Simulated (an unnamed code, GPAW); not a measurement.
Ga$_{2}$AsP: PBE in single-zeta orbitals, run from Python

These are simulated results from GPAW 26.7.0, not measurements. The cell began as a database structure and was relaxed with r2SCAN in plane waves (unnamed code). It may be hypothetical. All runs are without spin polarisation.

The symmetry is R3m (No. 160, trigonal); conventional cell a = 3.930 Å, c = 19.260 Å, 21.47 Å³ an atom. Around Ga lie 3 P at 2.39 Å and 1 As at 2.45 Å; around Ga lie 1 P at 2.36 Å and 3 As at 2.42 Å; around P lie 4 Ga at 2.36–2.39 Å; around As lie 4 Ga at 2.42–2.45 Å.

The basis is minimal: single zeta, one radial function for each shell that the log's basis lists. It describes the filled bands fairly and the empty ones poorly.

Input script:

```python
import json
from ase import Atoms
from gpaw import GPAW, PW, FermiDirac

atoms = Atoms(['Ga', 'Ga', 'P', 'As'],
              cell=[[1.964926, 1.134451, 6.419962], [-1.964926, 1.134451, 6.419962], [-0.0, -2.268901, 6.419962]],
              scaled_positions=[[0.997611, 0.997611, 0.997611], [0.502463, 0.502463, 0.502463], [0.625051, 0.625051, 0.625051], [0.124876, 0.124876, 0.124876]],
              pbc=True)
calc = GPAW(mode='lcao', basis='sz(dzp)', h=0.2, xc='PBE', kpts={'size': (6, 6, 6), 'gamma': True},
            occupations=FermiDirac(0.02), maxiter=100, legacy_gpaw=True, txt='gpaw.txt')
atoms.calc = calc
res = {'energy': atoms.get_potential_energy(force_consistent=True)}
res['electrons'] = calc.get_number_of_electrons()
res['k'] = calc.get_ibz_k_points().tolist()
res['levels'] = [calc.get_eigenvalues(kpt=i).tolist() for i in range(len(res['k']))]
points = [[0.0, 0.0, 0.0], [-0.5, -0.5, -0.5], [-0.5, -0.187484, -0.812516], [-0.187484, 0.187484, -0.5], [0.0, 0.0, -0.5], [0.0, 0.343742, -0.343742], [-0.343742, 0.0, -0.656258], [-0.5, 0.0, -0.5]]
bands = calc.fixed_density(kpts=points, symmetry='off', txt='bands.txt')
res['points'] = [bands.get_eigenvalues(kpt=i).tolist() for i in range(len(points))]
json.dump(res, open('results.json', 'w'))
print('free energy (eV):', round(res['energy'], 5))
```

Command: `python run.py`.

The log gpaw.txt, trimmed of paths, versions and times, then the last line on the terminal. An iter line gives the energy in eV and the logarithms of the changes of orbitals (plane waves alone) and density (c: converged):

```
___ ___ ___ _ _ _
 |   |   |_  | | | |

 | | | | | . | | | |

 |__ |  _|___|_____|  26.7.0
 |___|_|

Input parameters:
  basis: sz(dzp)
  h: 0.2
  kpts: {gamma: True,
         size: (6, 6, 6)}
  maxiter: 100
  mode: lcao
  occupations: {fixmagmom: False,
                name: fermi-dirac,
                width: 0.02}
  xc: PBE

System changes: positions, numbers, cell, pbc, initial_charges, initial_magmoms

Initialize ...

species:
  Ga:
    name:    Gallium
    Z:       31.0
    valence: 3
    core:    28
    charge:  0.0  # [|e|]
    compensation charges:
      type: gauss
      rc: 0.37  # [Å]
      lmax: 2
    cutoffs:
      filter: 2.06  # [Å]
      core: 4.17  # [Å]
    projectors
    | kind |    occ | energy [eV] | rcut [Å] |

    |------|--------|-------------|----------|

    |   4s |  2.000 |      -8.945 |    1.164 |

    |   4p |  1.000 |      -2.580 |    1.164 |

    |    s |        |      18.266 |    1.164 |

    |    p |        |      24.631 |    1.164 |

    |    d |        |       0.000 |    1.164 |

    LCAO basis set for Ga:
      Name: sz(dzp)
      Number of radial functions: 2
      Number of spherical harmonics: 4
        l=0, rc=7.2656 Bohr: 4s-sz confined orbital
        l=1, rc=10.3438 Bohr: 4p-sz confined orbital
      Number of RI-basis functions 0

  P:
    name:    Phosphorus
    Z:       15.0
    valence: 5
    core:    10
    charge:  0.0  # [|e|]
    compensation charges:
      type: gauss
      rc: 0.30  # [Å]
      lmax: 2
    cutoffs:
      filter: 1.69  # [Å]
      core: 1.81  # [Å]
    projectors
    | kind |    occ | energy [eV] | rcut [Å] |

    |------|--------|-------------|----------|

    |   3s |  2.000 |     -13.968 |    0.953 |

    |   3p |  3.000 |      -5.506 |    0.953 |

    |    s |        |      13.244 |    0.953 |

    |    p |        |      21.705 |    0.953 |

    |    d |        |       0.000 |    0.953 |

    LCAO basis set for P:
      Name: sz(dzp)
      Number of radial functions: 2
      Number of spherical harmonics: 4
        l=0, rc=6.0938 Bohr: 3s-sz confined orbital
        l=1, rc=7.7031 Bohr: 3p-sz confined orbital
      Number of RI-basis functions 0

  As:
    name:    Arsenic
    Z:       33.0
    valence: 5
    core:    28
    charge:  0.0  # [|e|]
    compensation charges:
      type: gauss
      rc: 0.33  # [Å]
      lmax: 2
    cutoffs:
      filter: 1.87  # [Å]
      core: 2.96  # [Å]
    projectors
    | kind |    occ | energy [eV] | rcut [Å] |

    |------|--------|-------------|----------|

    |   4s |  2.000 |     -14.487 |    1.058 |

    |   4p |  3.000 |      -5.196 |    1.058 |

    |    s |        |      12.725 |    1.058 |

    |    p |        |      22.016 |    1.058 |

    |    d |        |       0.000 |    1.058 |

    LCAO basis set for As:
      Name: sz(dzp)
      Number of radial functions: 2
      Number of spherical harmonics: 4
        l=0, rc=6.1250 Bohr: 4s-sz confined orbital
        l=1, rc=7.9531 Bohr: 4p-sz confined orbital
      Number of RI-basis functions 0

Reference energy: -176575.230317  # eV

Spin-paired calculation

Convergence criteria:
 Maximum [total energy] change in last 3 cyles: 0.0005 eV / valence electron
 Maximum integral of absolute [dens]ity change: 0.0001 electrons / valence electron
 Maximum integral of absolute [eigenst]ate change: 4e-08 eV^2 / valence electron
 Maximum number of scf [iter]ations: 100
 (Square brackets indicate name in SCF output, whereas a 'c' in
 the SCF output indicates the quantity has converged.)

Symmetries present (total): 2

  ( 1  0  0)  ( 0  1  0)
  ( 0  1  0)  ( 1  0  0)
  ( 0  0  1)  ( 0  0  1)

216 k-points: 6 x 6 x 6 Monkhorst-Pack grid + [1/12,1/12,1/12]
68 k-points in the irreducible part of the Brillouin zone
       k-points in crystal coordinates                weights
   0:     0.00000000    0.00000000    0.00000000          1/216
   1:     0.00000000    0.00000000    0.16666667          2/216
   2:     0.00000000    0.00000000    0.33333333          2/216
   3:     0.00000000    0.00000000    0.50000000          1/216
   4:     0.16666667   -0.16666667    0.00000000          2/216
   5:     0.16666667   -0.16666667    0.16666667          4/216
   6:     0.16666667   -0.16666667    0.33333333          4/216
   7:     0.16666667   -0.16666667    0.50000000          2/216
   8:     0.16666667    0.00000000   -0.33333333          4/216
   9:     0.16666667    0.00000000   -0.16666667          4/216
          ...
  67:     0.50000000    0.50000000    0.50000000          1/216

Wave functions: LCAO
  Diagonalizer: Serial LAPACK
  Atomic Correction: dense with blas
  Data-type: complex

Occupation numbers: Fermi-Dirac:
  width: 0.0200  # eV

Eigensolver
   LCAO using direct dense diagonalizer

Densities:
  Coarse grid: 16*16*16 grid
  Fine grid: 32*32*32 grid
  Total Charge: 0.000000

Density mixing:
  Method: separate
  Backend: msr1
  Linear mixing parameter: 0.05
  old densities: 10
  Width of damping distribution: 1.1
  Damping of long wavelength oscillations: 20

Hamiltonian:
  XC and Coulomb potentials evaluated on a 32*32*32 grid
  Using the PBE Exchange-Correlation functional
  Interpolation: tri-quintic (5. degree polynomial)
  Poisson solver: FastPoissonSolver using
    Stencil: 12*3+1=37 point O(h^6) finite-difference Laplacian
    FFT axes: [np.int64(0), np.int64(1), np.int64(2)]
    FST axes: []

XC parameters: PBE with 2 nearest neighbor stencil

Total number of cores used: 1

Number of atoms: 4
Number of atomic orbitals: 16
Number of bands in calculation: 14
Number of valence electrons: 16
Bands to converge: occupied
Positions:
   0 Ga    -0.000000    0.000001   19.213874    ( 0.0000,  0.0000,  0.0000)
   1 Ga    -0.000000    0.000001    9.677380    ( 0.0000,  0.0000,  0.0000)
   2 P      0.000000    0.000001   12.038411    ( 0.0000,  0.0000,  0.0000)
   3 As     0.000000    0.000000    2.405098    ( 0.0000,  0.0000,  0.0000)

Unit cell:
           periodic     x           y           z      points  spacing
  1. axis:    yes    1.964926    1.134451    6.419962    16     0.2095
  2. axis:    yes   -1.964926    1.134451    6.419962    16     0.2095
  3. axis:    yes   -0.000000   -2.268901    6.419962    16     0.2095

  Lengths:   6.809099   6.809099   6.809099
  Angles:   33.545158  33.545158  33.545155

Effective grid spacing dv^(1/3) = 0.2757

iter:   1   -14.982880        c
iter:   2   -14.955845        c -0.95
iter:   3   -14.828740        c -0.97
iter:   4   -14.825940        c -1.83
iter:   5   -14.825640c       c -2.38
iter:   6   -14.825634c       c -3.36
iter:   7   -14.825633c       c -3.75
iter:   8   -14.825633c       c -4.56c

Converged after 8 iterations.

Energy contributions relative to reference atoms: (reference = -176575.230317)

Kinetic:        +34.262352
Potential:      -28.396036
External:        +0.000000
XC:             -20.410908
Entropy (-ST):   -0.000000
Local:           -0.281041
SIC:             +0.000000
--------------------------
Free energy:    -14.825633
Extrapolated:   -14.825633

Showing only first 2 kpts
 Kpt  Band  Eigenvalues  Occupancy
  0     6      4.82655    2.00000
  0     7      4.82655    2.00000
  0     8      5.86988    0.00000
  0     9      6.49424    0.00000

  1     6      4.15457    2.00000
  1     7      4.18862    2.00000
  1     8      7.35280    0.00000
  1     9      7.95880    0.00000

Fermi level: 5.41383

Gap: 1.043 eV
Transition (v -> c):
  (s=0, k=0, n=7, [0.00, 0.00, 0.00]) -> (s=0, k=0, n=8, [0.00, 0.00, 0.00])
No difference between direct/indirect transitions

free energy (eV): -14.82563
```

The gap in the log is over the mesh alone; results.json adds the listed points. PBE in single-zeta orbitals gives a gap of 1.04 eV. On the same cell, plane-wave PBE (unnamed code, 8×8×8 k points and the special points) gives a gap of 1.00 eV and r2SCAN a gap of 1.46 eV; on shared hosts these took about 22 and 51 core-seconds on the 4-atom cell. Semilocal gaps usually lie below measured ones.

Spin-orbit coupling is left out.
